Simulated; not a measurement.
# SiO2 (P3_221): notebook

The runs below take SiO2 through band structure, with PBE, LDA.

All numbers are computed with an electronic-structure code; they aren't measurements. Logs are shortened: lines on timing, memory, paths and dates and some standing lists are left out, and cuts for length are marked.

### 1 The structure

The structure is trigonal, space group P3_221 (No. 154). The conventional cell has a = 4.917 Å, b = 4.917 Å, c = 5.432 Å, α = 90.00°, β = 90.00°, γ = 120.00°. Si (site symmetry 2) is surrounded by 4 O at 1.61 to 1.62 Å. Around O (site symmetry 1) lie 2 Si at 1.61 to 1.62 Å.

The cell comes from a database or a generator and needn't be the stable form of this composition.

### 2 Band structure, PBE

input.yaml reads:

```yaml
crystal:
  lattice:
    - [4.9165578074, 0.0, 0.0]
    - [-2.4582789037, 4.2578639604, 0.0]
    - [0.0, 0.0, 5.4316252501]
  atoms:
    - { symbol: Si, position: [0.46879823, 0.0, 0.6666666667] }
    - { symbol: Si, position: [0.53120177, 0.53120177, 0.0] }
    - { symbol: Si, position: [0.0, 0.46879823, 0.3333333333] }
    - { symbol: O, position: [0.73143979, 0.14453836, 0.4521804] }
    - { symbol: O, position: [0.85546164, 0.58690143, 0.1188470667] }
    - { symbol: O, position: [0.41309857, 0.26856021, 0.7855137333] }
    - { symbol: O, position: [0.26856021, 0.41309857, 0.2144862667] }
    - { symbol: O, position: [0.58690143, 0.85546164, 0.8811529333] }
    - { symbol: O, position: [0.14453836, 0.73143979, 0.5478196] }
hamiltonian:
  xc: pbe
  pseudopotentials: { kind: paw }
kpoints:
  mp_grid: { grid: [6, 6, 5] }
  band_path:
    path:
      - [[0.0, 0.0, 0.0], [0.5, 0.0, 0.0], [0.3333333333, 0.3333333333, 0.0], [0.0, 0.0, 0.0], [0.0, 0.0, 0.5], [0.5, 0.0, 0.5], [0.3333333333, 0.3333333333, 0.5], [0.0, 0.0, 0.5]]
      - [[0.5, 0.0, 0.5], [0.5, 0.0, 0.0]]
      - [[0.3333333333, 0.3333333333, 0.0], [0.3333333333, 0.3333333333, 0.5]]
    npoints: 10
scf:
  occupations: { method: fermi_dirac, width: 0.05 }
  n_extra_bands: 22
output:
  forces: true
  stress: true
  eigenvalues: true
  fatbands: true
```

Potentials or basis: built-in PAW.

Launch:

```sh
$ dft run input.yaml --threads 4 --pin off --max-ram 11264MiB --backend cpu --events-out ev --progress --plain --runs-dir out
```

Output:

```text
Warning: RAYON_NUM_THREADS=4 ignored (pool sized by the plan → 4); use --threads N
scf.n_extra_bands = 22 over 24 filled bands (N_el = 48.0): the run solves 46 bands
Engine: dft, x86_64-unknown-linux-gnu
Pseudopotentials: kind: paw
Pseudopotential: Si, paw, valence charge 4, recommended cutoff 420 eV (normal), Si.paw
Pseudopotential: O, paw, valence charge 6, recommended cutoff 420 eV (normal), O.paw
Functional definition: PBE
  parameter kappa = 0.804
  parameter beta = 0.06672455060314922
  exchange = pbe_x(kappa = kappa, mu = beta*pi^2/3)
  correlation = pbe_c(beta = beta)
Crystal: 9 atoms, lattice volume = 113.706 Å³
Basis set: ecut = 420 eV, 2209 PW (Γ), exchange–correlation on 72×72×80 points (8 copies of the dense FFT grid, shifted against one another)
Bands: 46, of which v1, the nominal top of the filled ones, is band 24 counted from 1 (23 counted from 0)
Symmetry: 6 space group operations
Space group: P3221 (ITA 154), of the structure as read, at distance tolerance 4.8e-5 Å
k-points: 27 of 180 (time reversal used)
Non-local potential: Si, projectors of the file, l = 0: 2, l = 1: 2, l = 2: 2
Non-local potential: O, projectors of the file, l = 0: 2, l = 1: 2, l = 2: 1
PAW form: soft (Blöchl's): semilocal exchange-correlation on the pseudo side does not see the compensation charge
PAW one-centre angular grid: Si, 110 points (default); XC on 64 Gauss nodes
PAW one-centre angular grid: O, 110 points (default); XC on 64 Gauss nodes
Initial density: superposition of atomic densities (neutral atoms: chi_scale 0, normalization atom), corrected by the library's trained network
Initial wavefunctions: pseudopotential atomic-orbital guess
Functional: x = pbe(κ = 0.804, μ = 0.2195149727645171), c = pbe(β = 0.06672455060314922)
SCF iter   1: F=—  HF=-5322.149290 eV  |F-HF|=—  |Δ(HF+E_count)|=         —  Δρ=1.36e-3  dr2=1.13e-3  ethr=1.77e-3  ⟨swp⟩=6.0  Hψ=6463  notcnv=0  defer=234
preconditioner: auto → Resta (q_TF=auto, 2.363 Å⁻¹)  ε∞=2.5  [insulator: Δε(μ)=5.944 eV  Ē_g=19.908 eV  σ=0.050 eV  W_gap=1.00  n_scr=22 (ndim 8)  ℏωp=24.1 eV  f_vac=0.112  D(μ)=0.00/eV (n_scr^D=0)  ε∞_Penn≈2.5]
SCF iter   2: F=—  HF=-5322.151498 eV  |F-HF|=—  |Δ(HF+E_count)|=   2.21e-3  Δρ=6.06e-4  dr2=1.36e-4  ethr=2.36e-6  ⟨swp⟩=2.9  Hψ=2331  notcnv=0  defer=343
SCF iter   3: F=—  HF=-5322.151905 eV  |F-HF|=—  |Δ(HF+E_count)|=   4.08e-4  Δρ=2.76e-4  dr2=3.26e-5  ethr=2.84e-7  ⟨swp⟩=2.2  Hψ=1336  notcnv=0  defer=343
SCF iter   4: F=—  HF=-5322.152034 eV  |F-HF|=—  |Δ(HF+E_count)|=   1.29e-4  Δρ=3.79e-5  dr2=1.04e-6  ethr=6.78e-8  ⟨swp⟩=2.0  Hψ=1476  notcnv=0  defer=343
SCF iter   5: F=—  HF=-5322.152036 eV  |F-HF|=—  |Δ(HF+E_count)|=   2.12e-6  Δρ=1.21e-5  dr2=1.47e-7  ethr=2.16e-9  ⟨swp⟩=2.3  Hψ=1343  notcnv=0  defer=343
SCF iter   6: F=-5322.152037 eV  HF=-5322.152037 eV  |F-HF|=6.69e-9  |Δ(HF+E_count)|=   3.98e-7  Δρ=1.58e-6  dr2=2.25e-9  ethr=2.08e-10  ⟨swp⟩=13.0  Hψ=7548  notcnv=0
SCF 1 converged in 6 iterations: F = -5322.152037 eV  dr2 = 2.25e-9
NSCF: frozen V_eff on 93 k-points
SCF converged after 6 iterations
Free energy (F): -5322.152037 eV
Harris-Foulkes:  -5322.152037 eV  (|F-HF|=6.69e-9)
Internal energy: -5322.152037 eV  (E = F + TS)
E sigma→0 (E₀):  -5322.152037 eV
Fermi energy:    5.552080 eV
--- Per-component energies (eV) ---
  E_band       = -206.591482
  E_kinetic    = 1209.573465
  E_local      = -2955.461747  (includes V_loc(G=0)·N_el)
  E_nonlocal   = 361.078092
  E_hartree    = 1060.209152
  E_xc         = -613.385299
  E_vxc        = -712.054791  (∫ρ·V_xc dr)
  E_paw        = -2494.084195  (= ΣΔE_a)
  E_vpaw       = -230.160775  (= ΣTr[D̂ρ^β])
  E_aug_tail   = 0.015651  (compensation charges beyond the density's cutoff)
  E_ewald      = -1890.097155
  E_smearing   = -0.000000  (= −TS)
  E_closure    = 0.000000  (closes the sum)
  Σ components = -5322.152037   (vs F -5322.152037, Δ=0.00e0)
--- Forces (eV/Å), atoms counted from 1 ---
  atom   1  Si     0.05046397    -0.00000000     0.00000000
  atom   2  Si    -0.02523199    -0.04370308    -0.00000000
  atom   3  Si    -0.02523199     0.04370308     0.00000000
  atom   4  O      0.13359329    -0.20501794    -0.14428094
  atom   5  O      0.11075410     0.21820416    -0.14428094
  atom   6  O     -0.24434739    -0.01318621    -0.14428094
  atom   7  O      0.11075410    -0.21820416     0.14428094
  atom   8  O      0.13359329     0.20501794     0.14428094
  atom   9  O     -0.24434739     0.01318621     0.14428094
  max |Σ_I F_I| component: 1.94e-16 eV/Å
--- Stress (GPa, compression-positive) ---
        5.621569       0.000000       0.000000
        0.000000       5.621569       0.000000
        0.000000       0.000000       5.429508
  P = ⅓ Tr σ = 5.5575 GPa (55.575 kbar)
--- Band table (eV; the first three rows and the last of 27) ---
  k-point 0: bands = ["-16.8913", "-15.3783", "-15.3783", "-14.7238", "-14.7006", "-14.7006", "-5.7105", "-5.7105", "-2.8966", "-2.8684", "-2.6860", "-2.6860", "-0.4189", "-0.4189", "-0.1794", "0.0541", "1.0276", "1.0276", "1.0542", "1.4911", "1.4911", "1.8153", "2.1904", "2.1904", "8.4399", "11.7883", "11.7883", "12.2276", "12.2276", "13.4474", "14.1198", "14.7028", "15.1050", "15.1050", "15.7422", "15.7422", "16.5708", "17.3841", "17.3884", "17.3884", "17.5283", "17.5283", "19.0765", "19.0765", "20.3097", "21.0103"]
  k-point 1: bands = ["-16.8138", "-15.8192", "-15.0020", "-14.7233", "-14.7112", "-14.6889", "-6.3738", "-4.8922", "-3.0536", "-2.9288", "-2.9049", "-2.3821", "-0.5042", "-0.2314", "-0.1286", "0.1866", "0.8438", "0.9507", "1.0172", "1.1257", "1.4755", "1.9134", "2.2277", "2.3757", "8.8328", "11.6068", "11.8195", "11.8548", "12.5564", "13.4259", "13.6763", "14.7589", "14.7691", "15.0244", "15.6171", "16.1298", "16.3938", "16.9011", "17.3851", "17.6475", "17.7532", "17.9259", "18.6145", "19.6593", "20.1790", "20.1934"]
  k-point 2: bands = ["-16.5895", "-16.2437", "-14.7806", "-14.7217", "-14.7181", "-14.6809", "-6.7475", "-4.0801", "-3.4359", "-3.0499", "-3.0259", "-2.1432", "-0.3526", "-0.1345", "-0.0879", "0.4034", "0.6013", "0.6706", "0.8062", "0.9861", "1.3262", "2.1534", "2.3723", "2.3800", "9.8084", "10.9520", "11.5887", "11.8845", "12.5930", "13.0440", "13.9010", "14.2770", "14.3039", "15.3646", "15.5494", "16.2093", "16.3804", "16.5134", "17.0558", "17.9585", "18.0214", "18.2170", "18.5933", "19.6647", "20.2013", "20.2270"]
  k-point 26: bands = ["-16.3037", "-15.7887", "-15.5738", "-14.8112", "-14.7750", "-14.7462", "-5.4009", "-4.9136", "-4.0211", "-2.7119", "-2.4677", "-2.4440", "-0.7461", "-0.3113", "-0.2834", "0.5315", "0.5607", "0.5951", "1.4274", "1.4298", "1.6018", "1.8239", "1.8720", "2.0644", "11.3842", "12.0559", "12.2344", "12.5475", "12.6748", "12.7307", "13.4662", "13.5962", "14.0772", "14.1382", "14.3991", "14.6799", "15.9778", "16.4833", "17.1826", "18.4542", "18.8090", "19.3670", "19.4080", "19.7513", "20.2282", "20.3660"]
```

Run time: 35 s. Hardware: 4 threads of AMD EPYC (Zen 3), shared host; peak memory 0.57 GiB.

What came out:

```yaml
Free_energy: -5322.1520 eV
Pressure: 5.6 GPa
Largest_force: 0.284 eV/Å
Band_gap_on_the_k_mesh: 5.95 eV, indirect (least direct gap 6.25 eV)
Band_gap_along_the_path: 5.95 eV, indirect (least direct gap 6.23 eV)
```

Forces on the atoms (eV/Å):
```
Si   0.050  0.000  0.000
Si  -0.025 -0.044  0.000
Si  -0.025  0.044  0.000
O    0.134 -0.205 -0.144
O    0.111  0.218 -0.144
O   -0.244 -0.013 -0.144
O    0.111 -0.218  0.144
O    0.134  0.205  0.144
O   -0.244  0.013  0.144
```

Stress tensor (GPa, compression positive):
```
5.62 0.00 0.00
0.00 5.62 0.00
0.00 0.00 5.43
```

Levels at the corners of the path, in eV from the valence-band top:
```tsv
point	band 20	band 21	band 22	band 23	band 24	band 25	band 26	band 27	band 28	band 29
Γ	-1.00	-1.00	-0.68	-0.30	-0.30	5.95	9.30	9.30	9.73	9.73
M	-1.09	-1.01	-0.76	-0.27	-0.03	8.21	8.95	9.65	9.71	10.53
K	-1.20	-1.20	-0.43	-0.43	0.00	8.87	8.87	9.37	10.38	10.52
Γ	-1.00	-1.00	-0.68	-0.30	-0.30	5.95	9.30	9.30	9.73	9.73
A	-1.51	-1.19	-0.21	-0.21	-0.09	7.89	7.89	9.05	9.70	9.70
L	-1.13	-0.87	-0.84	-0.59	-0.18	8.82	9.32	9.66	9.83	10.18
H	-0.93	-0.93	-0.76	-0.57	-0.57	8.90	9.76	9.76	10.06	10.06
A	-1.51	-1.19	-0.21	-0.21	-0.09	7.89	7.89	9.05	9.70	9.70
L	-1.13	-0.87	-0.84	-0.59	-0.18	8.82	9.32	9.66	9.83	10.18
M	-1.09	-1.01	-0.76	-0.27	-0.03	8.21	8.95	9.65	9.71	10.53
K	-1.20	-1.20	-0.43	-0.43	0.00	8.87	8.87	9.37	10.38	10.52
H	-0.93	-0.93	-0.76	-0.57	-0.57	8.90	9.76	9.76	10.06	10.06
```

Caveat: the pressure holds a Pulay correction of +0.6 GPa for the finite cutoff.

### 3 Band structure, LDA

input.yaml, as its differences from that of step 2:

```diff
@@ -16,3 +16,3 @@
 hamiltonian:
-  xc: pbe
+  xc: lda
   pseudopotentials: { kind: paw }
```

Potentials or basis: built-in PAW.

Launch:

```sh
$ dft run input.yaml --threads 4 --pin off --max-ram 11264MiB --backend cpu --events-out ev --progress --plain --runs-dir out
```

Output:

```text
Warning: RAYON_NUM_THREADS=4 ignored (pool sized by the plan → 4); use --threads N
scf.n_extra_bands = 22 over 24 filled bands (N_el = 48.0): the run solves 46 bands
[... 74 lines left out ...]
  k-point 1: bands = ["-16.9222", "-15.8965", "-15.0461", "-14.7560", "-14.7420", "-14.7183", "-6.7661", "-5.2719", "-3.4483", "-3.3270", "-3.3025", "-2.7722", "-0.9034", "-0.6202", "-0.5053", "-0.1850", "0.4732", "0.5833", "0.6497", "0.7635", "1.1127", "1.5667", "1.8813", "2.0311", "8.2505", "10.9925", "11.1360", "11.2342", "11.9359", "12.7917", "13.0474", "14.1226", "14.1400", "14.3583", "14.9999", "15.5116", "15.7544", "16.1854", "16.7388", "16.9342", "17.0547", "17.2448", "17.9541", "18.9469", "19.4928", "19.5670"]
  k-point 2: bands = ["-16.6915", "-16.3351", "-14.8136", "-14.7538", "-14.7495", "-14.7099", "-7.1471", "-4.4623", "-3.8248", "-3.4507", "-3.4267", "-2.5297", "-0.7398", "-0.5165", "-0.4562", "0.0211", "0.2266", "0.2892", "0.4440", "0.6179", "0.9582", "1.8110", "2.0327", "2.0394", "9.2225", "10.3523", "10.8869", "11.2753", "11.9848", "12.3929", "13.2551", "13.6393", "13.6941", "14.7037", "14.9166", "15.5522", "15.6858", "15.8970", "16.4030", "17.2777", "17.2862", "17.4931", "17.9406", "18.9870", "19.5528", "19.6197"]
  k-point 26: bands = ["-16.3929", "-15.8669", "-15.6439", "-14.8502", "-14.8105", "-14.7795", "-5.7805", "-5.2894", "-4.4034", "-3.1106", "-2.8626", "-2.8391", "-1.1451", "-0.7008", "-0.6813", "0.1655", "0.1950", "0.2293", "1.0711", "1.0801", "1.2448", "1.4756", "1.5197", "1.7128", "10.8952", "11.3903", "11.6235", "11.9449", "12.0218", "12.0580", "12.8197", "12.9544", "13.4379", "13.4804", "13.7522", "14.0241", "15.3013", "15.8107", "16.5370", "17.7946", "18.1375", "18.6529", "18.7582", "19.0873", "19.5201", "19.6541"]
```

bands.tsv:

```text
# k_distance	band_0	band_1	band_2	band_3	band_4	band_5	band_6	band_7	band_8	band_9	band_10	band_11	band_12	band_13	band_14	band_15	band_16	band_17	band_18	band_19	band_20	band_21	band_22	band_23	band_24	band_25	band_26	band_27	band_28	band_29	band_30	band_31	band_32	band_33	band_34	band_35	band_36	band_37	band_38	band_39	band_40	band_41	band_42	band_43	band_44	band_45
[... 113 lines left out ...]
5.766762	-21.488108	-20.842483	-20.842483	-19.945191	-19.885021	-19.885021	-10.629413	-10.629413	-9.489998	-8.078726	-8.078726	-7.933854	-6.249140	-5.780463	-5.780463	-4.894738	-4.894738	-4.871804	-3.903648	-3.881342	-3.881342	-3.707819	-3.520037	-3.520037	5.828442	6.512597	6.512597	6.841977	6.841977	6.946375	7.701731	7.701731	8.473242	8.473242	8.604997	8.677927	10.473774	10.473774	11.485795	12.933653	12.933653	13.786007	13.786007	14.033562	14.088408	14.738041
```

It took 40 s on 4 threads of AMD EPYC (Zen 3), shared host; peak memory 0.55 GiB.

What came out:

| Property | Result |
| --- | --- |
| Free energy | -5168.1460 eV |
| Pressure | -1.9 GPa |
| Largest force | 0.057 eV/Å |
| Band gap on the k mesh | 5.71 eV, indirect (least direct gap 6.02 eV) |
| Band gap along the path | 5.71 eV, indirect (least direct gap 6.00 eV) |

Forces on the atoms (eV/Å):
```
Si   0.036  0.000  0.000
Si  -0.018 -0.031  0.000
Si  -0.018  0.031  0.000
O   -0.021  0.051  0.015
O   -0.034 -0.044  0.015
O    0.055 -0.007  0.015
O   -0.034  0.044 -0.015
O   -0.021 -0.051 -0.015
O    0.055  0.007 -0.015
```

Stress tensor (GPa, compression positive):
```
-1.84  0.00  0.00
 0.00 -1.84  0.00
 0.00  0.00 -2.16
```

Levels at the corners of the path, in eV from the valence-band top:
| point | band 21 | band 22 | band 23 | band 24 | band 25 | band 26 | band 27 | band 28 |
| --- | --- | --- | --- | --- | --- | --- | --- | --- |
| Γ | -1.02 | -0.68 | -0.31 | -0.31 | 5.71 | 9.00 | 9.00 | 9.45 |
| M | -1.04 | -0.77 | -0.27 | -0.03 | 7.97 | 8.69 | 9.40 | 9.40 |
| K | -1.22 | -0.43 | -0.43 | 0.00 | 8.62 | 8.62 | 9.11 | 10.11 |
| Γ | -1.02 | -0.68 | -0.31 | -0.31 | 5.71 | 9.00 | 9.00 | 9.45 |
| A | -1.22 | -0.21 | -0.21 | -0.09 | 7.64 | 7.64 | 8.69 | 9.43 |
| L | -0.89 | -0.85 | -0.60 | -0.18 | 8.66 | 9.11 | 9.32 | 9.47 |
| H | -0.94 | -0.77 | -0.58 | -0.58 | 8.77 | 9.45 | 9.45 | 9.78 |
| A | -1.22 | -0.21 | -0.21 | -0.09 | 7.64 | 7.64 | 8.69 | 9.43 |
| L | -0.89 | -0.85 | -0.60 | -0.18 | 8.66 | 9.11 | 9.32 | 9.47 |
| M | -1.04 | -0.77 | -0.27 | -0.03 | 7.97 | 8.69 | 9.40 | 9.40 |
| K | -1.22 | -0.43 | -0.43 | 0.00 | 8.62 | 8.62 | 9.11 | 10.11 |
| H | -0.94 | -0.77 | -0.58 | -0.58 | 8.77 | 9.45 | 9.45 | 9.78 |

Caveat: the pressure holds a Pulay correction of +0.8 GPa for the finite cutoff; the PAW data sets come from PBE, with cores solved anew for the run's functional, which leaves a small shift of forces and pressure.
